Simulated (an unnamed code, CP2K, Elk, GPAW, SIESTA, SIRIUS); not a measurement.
**Cost and result for the bulk modulus of BP**

**What was measured.** The bulk modulus of BP (F-43m) is reported as 174 GPa at 300 K (arxiv:1901.06272). The runs below try to reproduce it.

It takes space group F-43m (No. 216, cubic). The conventional cell has a = 4.538 Å, b = 4.538 Å, c = 4.538 Å, α = 90.00°, β = 90.00°, γ = 90.00°. P (site symmetry -43m) is surrounded by 4 B at 1.97 Å. B (site symmetry -43m) is surrounded by 4 P at 1.97 Å.

```tsv
rung	level	program and potentials	cutoff (eV)	k mesh	smearing	core time	chip	bulk modulus (GPa)	miss	notes
GGA + dispersion	PBEsol+D3(BJ)	GPAW, PAW data sets generated for this functional	800	10 × 10 × 10	fermi-dirac 0.05	-	AMD EPYC 9R45 Zen 5	175.8	+1.0 %	-
GGA	PBEint	GPAW, PAW data sets generated for this functional	800	10 × 10 × 10	fermi-dirac 0.05	-	AMD EPYC 9R45 Zen 5	167.0	-4.0 %	-
GGA + dispersion	BLYP+D4	GPAW, PAW data sets generated for this functional	800	10 × 10 × 10	fermi-dirac 0.05	-	AMD EPYC 9R45 Zen 5	166.2	-4.5 %	-
non-local van der Waals functional	vdW-DF-cx	GPAW, GPAW PAW data sets (gpaw-data 1.2.1)	800	10 × 10 × 10	fermi-dirac 0.05	-	AMD EPYC 9R45 Zen 5	164.6	-5.4 %	potentials made for PBE
GGA	PW91	GPAW, PAW data sets generated for this functional	800	10 × 10 × 10	fermi-dirac 0.05	-	AMD EPYC 9R45 Zen 5	162.1	-6.8 %	-
GGA	PBEsol	unnamed code, all-electron LAPW, scalar-relativistic	-	10 × 10 × 10	fermi-dirac 0.05	42 s	Arm Neoverse V2	169.4	-2.6 %	-
LDA	LDA	GPAW, the program's PAW data sets (release 1.2.1) made for this functional	800	10 × 10 × 10	fermi-dirac 0.05	-	AMD EPYC 9R14 Zen 4	176.0	+1.1 %	-
GGA + dispersion	BP86+D4	GPAW, PAW data sets generated for this functional	800	10 × 10 × 10	fermi-dirac 0.05	-	Intel Xeon 6975P-C Granite Rapids	171.3	-1.6 %	-
GGA	PBEsol	SIRIUS, PseudoDojo 0.4.1 PBEsol standard (scalar relativistic)	1054	10 × 10 × 10	fermi-dirac 0.05	-	AMD EPYC 9R45 Zen 5	168.8	-3.0 %	-
GGA	PBE	GPAW, SG15 ONCV 1.2	1100	10 × 10 × 10	fermi-dirac 0.05	-	AMD EPYC 9R14 Zen 4	160.2	-7.9 %	-
GGA + dispersion	PBE+D3(BJ)	GPAW, GPAW PAW data sets (gpaw-data 1.2.1)	800	10 × 10 × 10	fermi-dirac 0.05	-	Intel Xeon Platinum 8375C Ice Lake	170.4	-2.1 %	-
LDA	LDA	CP2K, GTH_POTENTIALS P GTH-PADE-q5, B GTH-PADE-q3; TZVP-MOLOPT-PBE-GTH basis	-	10 × 10 × 10	fermi-dirac 0.05	-	Arm Neoverse V1	174.1	+0.1 %	atomic basis
LDA	LDA	SIESTA, files PseudoDojo sr-lda-0.4.1-standard, DZP (energy shift 0.003 Ry)	-	10 × 10 × 10	fermi-dirac 0.05	-	Arm Neoverse V2	169.0	-2.9 %	atomic basis
GGA	PBEsol	SIESTA, files PseudoDojo sr-pbesol-0.4.1-standard, DZP (energy shift 0.003 Ry)	-	10 × 10 × 10	fermi-dirac 0.05	-	Arm Neoverse V2	164.2	-5.6 %	atomic basis
LDA	LDA	Elk, all-electron APW+lo, large basis	-	10 × 10 × 10	fermi-dirac 0.05	-	Intel Xeon 6975P-C Granite Rapids	175.8	+1.0 %	-
```

Times are single runs on shared hosts, so they are rough; meshes, cutoffs and the tasks' sizes weigh on the time. Task: equation of state. All rows: no spin polarisation. Smearing widths are in eV. The cell comes from a database and isn't always the measured one. Meshes are those of the run's cell of 2 atoms unless a note names another. Misses use the values as printed. Runs on faulty files, with rough fits or with known faults for this quantity aren't shown. No row holds spin-orbit coupling.

By rung: LDA 175.8 to 176.0; GGA + dispersion 166.2 to 175.8; GGA 160.2 to 169.4; non-local van der Waals functional 164.6; LDA in atomic bases 169.0 to 174.1; GGA in atomic bases 164.2 (GPa). Measured: 174 GPa at 300 K (arxiv:1901.06272). Closest, coarse meshes and atomic bases left aside, is LDA with Elk, all-electron APW+lo, large basis (+1.0 %), and PBE misses by -7.9 % on plain settings. The runs are for a static lattice, while measurements hold temperature and zero-point motion.

The choice of functional sets the stiffness of BP here: converged LDA lies highest, PBEsol below it and PBE lowest. All-electron and PAW LDA agree at 175.8 and 176.0 GPa, so the ordering isn't a potential artefact. BP is held by a stiff network of nearly nonpolar sp³ bonds, and its bulk modulus rises steeply as those bonds shorten. LDA's overbinding therefore probably hardens the lattice, while PBE's tendency to overexpand solids softens it. Adding dispersion to PBE or PBEsol raises the modulus, as extra attraction that contracts the cell would, but this doesn't make BP a van der Waals solid.

The SIESTA LDA value of 169.0 GPa falls to the PBEsol level, which suggests that a limited basis can cost as much as a change of functional. The near-exact CP2K result may likewise owe something to error cancellation. Since lattice vibrations normally soften a crystal, including them would probably widen the GGA shortfall and bring LDA's small excess down, so the closest static value needn't mark the best functional.
